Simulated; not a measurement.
Write the native input for the program that does the following.

```yaml
Task: single point
Functional: PBE
Potentials_or_basis: built-in PAW
Cutoff: "420 eV (not typed: the program's choice for these potentials)"
k_mesh: 7 × 7 × 7
Occupations: fermi-dirac, width 0.05 eV
Spin: no spin polarisation
```

ZnCdTe2:

```
Te Cd Zn
1.0
     2.26663    1.30864    7.39990
    -2.26663    1.30864    7.39990
     0.00000   -2.61728    7.39990
Te Cd Zn
2 1 1
Direct
  0.61993 0.61993 0.61993
  0.12967 0.12967 0.12967
  0.00061 0.00061 0.00061
  0.49979 0.49979 0.49979
```

The cell comes from a database or a generator and needn't be the stable form of this composition.

One way to write it, as run:

input.yaml

```yaml
crystal:
  lattice:
    - [2.266627103, 1.3086377681, 7.3999045717]
    - [-2.266627103, 1.3086377681, 7.3999045717]
    - [0.0, -2.6172755361, 7.3999045717]
  atoms:
    - { symbol: Te, position: [0.619931, 0.619931, 0.619931] }
    - { symbol: Te, position: [0.12967, 0.12967, 0.12967] }
    - { symbol: Cd, position: [0.000606, 0.000606, 0.000606] }
    - { symbol: Zn, position: [0.499793, 0.499793, 0.499793] }
hamiltonian:
  xc: pbe
  pseudopotentials: { kind: paw }
kpoints:
  mp_grid: { grid: [7, 7, 7] }
scf:
  occupations: { method: fermi_dirac, width: 0.05 }
output:
  forces: true
  stress: true
  eigenvalues: true
```

Potentials or basis: built-in PAW.

Run with:

```bash
$ dft run input.yaml --threads 2 --pin off --max-ram 5120MiB --backend cpu --events-out ev --progress --plain --runs-dir out
```

Results of the run:

```json
{
  "Pressure": "-0.1 GPa",
  "Largest force": "0.075 eV/Å",
  "Band gap on the k mesh": "0.65 eV, direct"
}
```

Caveat: odd divisions of the mesh miss points on the zone boundary, where band edges often lie, so the gap on the mesh can be too wide; spin-orbit coupling is left out, which moves the levels of the heavy elements.

It took 6.8 s on 2 threads of Intel(R) Xeon(R) Platinum 8488C (Sapphire Rapids) (shared host), peak memory 0.52 GiB.
